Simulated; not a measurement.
## TaRu (Pm-3m): electronic heat capacity and spin susceptibility from the density of states

Method: DFT PBE, scalar-relativistic, plane waves, PAW.

Settings: cutoff 420 eV, Γ-centred mesh 14×14×14 on the computed 2-atom cell, Gaussian smearing of 0.10 eV; no spin polarisation.

Relaxed cell: Pm-3m, a = 3.174 Å, b = 3.174 Å, c = 3.174 Å, α = 90.00°, β = 90.00°, γ = 90.00°, 2 atoms in the primitive cell. Whether it is the stable form of this composition wasn't checked.

The density of states at the Fermi level is 3.598 states/eV in the cell of 2 atoms (1 formula unit; both spins, tetrahedra on a 21×21×21 mesh).

Question: What Sommerfeld coefficient and Pauli susceptibility does this give?

Answer: Per formula unit N(E_F) = 3.598 states/eV. γ = (π²/3) k_B² N(E_F) N_A = 2.357 mJ/(mol K²) per state/eV, so γ = 8.5 mJ/(mol K²), a mole of formula units. χ_P = μ_B² N(E_F) N_A = 3.23×10⁻⁵ emu/mol per state/eV gives 11.6×10⁻⁵ emu/mol. This is the bare band result: a measured γ of the same phase is as a rule larger by a factor 1 + λ from phonons and spin fluctuations, the spin part of χ is larger by the Stoner factor, and a measured χ also holds orbital and core terms. N(E_F) at one energy is sensitive to the mesh where the density of states has sharp peaks.

Spin-orbit coupling is left out, which matters for the bands of heavy elements.

A run of the PBE single point behind this (2 atoms in its input) needed 29 s on one thread of Arm Neoverse V1, with a peak memory of 0.37 GiB. The command was `dft run input.yaml --threads 1 --pin off --max-ram 2560MiB --backend cpu --events-out ev --progress --plain --runs-dir out`. The host was shared, and the program was a development build.
